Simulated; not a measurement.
Input and command of a calculation (plane waves; scalar-relativistic PAW potentials unless the input names others):

```yaml
crystal:
  lattice:
    - [3.1736664293, 0.0, 0.0]
    - [0.0, 4.4518518577, 0.5703790376]
    - [0.0, 2.5122286657, 2.5589719445]
  atoms:
    - { symbol: Ti, position: [0.5, 0.5, 0.0] }
    - { symbol: Pt, position: [0.0, 0.0, 0.0] }
basis:
  ecutwfc: 420
kpoints:
  mp_grid: { grid: [1, 1, 1] }
hamiltonian:
  xc: pbe
scf:
  occupations: { method: gaussian, width: 0.1 }
  max_iter: 100
output:
  forces: true
  eigenvalues: true
  stress: true
```

```bash
dft run input.yaml --threads 2 --pin off --max-ram 5120MiB --backend cpu --events-out ev --progress --plain --runs-dir out
```

Abridged log:
```
Basis set: ecut = 420 eV, 603 PW (Γ), exchange–correlation on 48×60×48 points (8 copies of the dense FFT grid, shifted against one another)
Bands: 19, of which v1, the nominal top of the filled ones, is band 15 counted from 1 (14 counted from 0)
Symmetry: 4 space group operations
k-points: 1
SCF iter   1: F=—  HF=-15030.828531 eV  |F-HF|=—  |Δ(HF+E_count)|=         —  Δρ=1.21e-1  dr2=2.67e0  ethr=1.77e-3  ⟨swp⟩=5.0  Hψ=71  notcnv=0
SCF iter   2: F=—  HF=-15030.032518 eV  |F-HF|=—  |Δ(HF+E_count)|=   7.96e-1  Δρ=5.31e-2  dr2=4.95e-1  ethr=1.77e-3  ⟨swp⟩=2.0  Hψ=44  notcnv=0
SCF iter   3: F=—  HF=-15029.923336 eV  |F-HF|=—  |Δ(HF+E_count)|=   1.09e-1  Δρ=1.28e-2  dr2=3.48e-2  ethr=1.65e-3  ⟨swp⟩=2.0  Hψ=30  notcnv=0
SCF iter   4: F=—  HF=-15029.913776 eV  |F-HF|=—  |Δ(HF+E_count)|=   9.56e-3  Δρ=2.85e-3  dr2=1.48e-3  ethr=1.16e-4  ⟨swp⟩=3.0  Hψ=45  notcnv=0
SCF iter   5: F=—  HF=-15029.913782 eV  |F-HF|=—  |Δ(HF+E_count)|=   5.41e-6  Δρ=2.01e-3  dr2=6.26e-4  ethr=4.95e-6  ⟨swp⟩=3.0  Hψ=31  notcnv=0
SCF iter   6: F=—  HF=-15029.913711 eV  |F-HF|=—  |Δ(HF+E_count)|=   7.08e-5  Δρ=1.02e-3  dr2=1.63e-4  ethr=2.09e-6  ⟨swp⟩=1.0  Hψ=19  notcnv=0
SCF iter   7: F=—  HF=-15029.913672 eV  |F-HF|=—  |Δ(HF+E_count)|=   3.93e-5  Δρ=2.19e-4  dr2=7.39e-6  ethr=5.44e-7  ⟨swp⟩=1.0  Hψ=19  notcnv=0
SCF iter   8: F=—  HF=-15029.913639 eV  |F-HF|=—  |Δ(HF+E_count)|=   3.27e-5  Δρ=2.50e-5  dr2=8.59e-8  ethr=3.33e-10  ⟨swp⟩=3.0  Hψ=72  notcnv=0
SCF iter   9: F=-15029.913639 eV  HF=-15029.913639 eV  |F-HF|=1.12e-9  |Δ(HF+E_count)|=   2.29e-8  Δρ=4.20e-6  dr2=2.89e-9  ethr=2.86e-10  ⟨swp⟩=2.0  Hψ=57  notcnv=0
SCF 1 converged in 9 iterations: F = -15029.913639 eV  dr2 = 2.89e-9
SCF converged after 9 iterations
Free energy (F): -15029.913639 eV
Harris-Foulkes:  -15029.913639 eV  (|F-HF|=1.12e-9)
Internal energy: -15029.913239 eV  (E = F + TS)
E sigma→0 (E₀):  -15029.913439 eV
Entropy (-TS):   -0.000400 eV (-0.200 meV/atom)
Fermi energy:    20.364707 eV
--- Forces (eV/Å), atoms counted from 1 ---
  atom   1  Ti     0.00000000     0.00000000     0.00000000
  atom   2  Pt     0.00000000     0.00000000     0.00000000
--- Stress (GPa, compression-positive) ---
      -13.750720       0.000000       0.000000
        0.000000     -23.741480     -13.151539
        0.000000     -13.151534     -22.791124
  P = ⅓ Tr σ = -20.0944 GPa (-200.944 kbar)
```

**Question.** Find the fault.

**Answer.** The fault is one k-point for a small cell (kpoints.mp_grid.grid: [11, 8, 15] → [1, 1, 1], the first being the value of the sound run). Setting it back cures it. The run converged all the same, with an energy at zero smearing 2.8 eV/atom below the reference's, pressure -20.09 GPa, largest force 0.000 eV/Å, gap on the mesh 0.48 eV, so convergence alone doesn't show that an input is right. A reference run from the same start on usual settings converged with pressure 0.84 GPa, largest force 0.000 eV/Å, no gap on the mesh.

Time: 0.24 s on 2 threads of AMD EPYC 9R45 96-Core Processor (Zen 5), with other jobs on the host, peak memory 0.33 GiB.